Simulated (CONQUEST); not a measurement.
Wanted: the native input for a CONQUEST 1.3 run.

```yaml
Task: single point
Functional: PBE
Potentials_or_basis: PseudoDojo NC PBE, SZP, grid cutoff 120 Ha
k_mesh: 4 × 4 × 3
Occupations: fermi-dirac, width 0.05 eV
Spin: no spin polarisation
Solver: diagonalisation
SCF_tolerance: 1e-06
```

InP:

```
In P
1.0
     4.14435    0.00000    0.00000
     0.00000    4.14435    0.00000
     0.00000    0.00000    5.86100
In P
2 2
Direct
  0.00000 0.00000 0.00000
  0.50000 0.50000 0.50000
  0.00000 0.50000 0.25000
  0.50000 0.00000 0.75000
```

One way to write it, as run:

Conquest_input

```
IO.Title InP
IO.Coordinates coords.dat
IO.FractionalAtomicCoords T
IO.Iprint 2
IO.Iprint_init 1
General.NumberOfSpecies 2
General.PseudopotentialType hamann
AtomMove.TypeOfRun static
AtomMove.FullStress T
Grid.GridCutoff 120
DM.SolutionMethod diagon
Diag.MPMesh T
Diag.GammaCentred T
Diag.MPMeshX 4
Diag.MPMeshY 4
Diag.MPMeshZ 3
Diag.kT 0.00183747
minE.SCTolerance 1e-6
SC.MaxIters 100
IO.AtomChargeOutput T
%block ChemicalSpeciesLabel
1 114.820 In
2 30.970 P
%endblock
```

coords.dat

```
    7.8316918409     0.0000000000     0.0000000000
    0.0000000000     7.8316918409     0.0000000000
    0.0000000000     0.0000000000    11.0756848164
4
  0.0000000000   0.0000000000   0.0000000000 1 T T T
  0.5000000000   0.5000000000   0.5000000000 1 T T T
  0.0000000000   0.5000000000   0.2500000000 2 T T T
  0.5000000000   0.0000000000   0.7500000000 2 T T T
```

Potentials or basis: PseudoDojo NC PBE, SZP, grid cutoff 120 Ha.

The run is started by

```console
$ Conquest
```

It gave:

- Pressure: 6.4 GPa
- Band gap on the k mesh: 1.07 eV
- Mulliken charges: In +0.59; P -0.59 e

Caveat: the atomic basis is small; Mulliken charges move with the basis; spin-orbit coupling is left out, which moves the levels of the heavy elements; an odd mesh through Γ misses points on the zone boundary, where band edges often lie; the basis of atomic orbitals isn't converged, which shifts pressures, moduli and gaps; the run breaks the cell's symmetry a little.

It took 25 s on 1 thread of Intel(R) Xeon(R) Platinum 8559C (Emerald Rapids), on a shared host, peak memory 0.57 GiB.
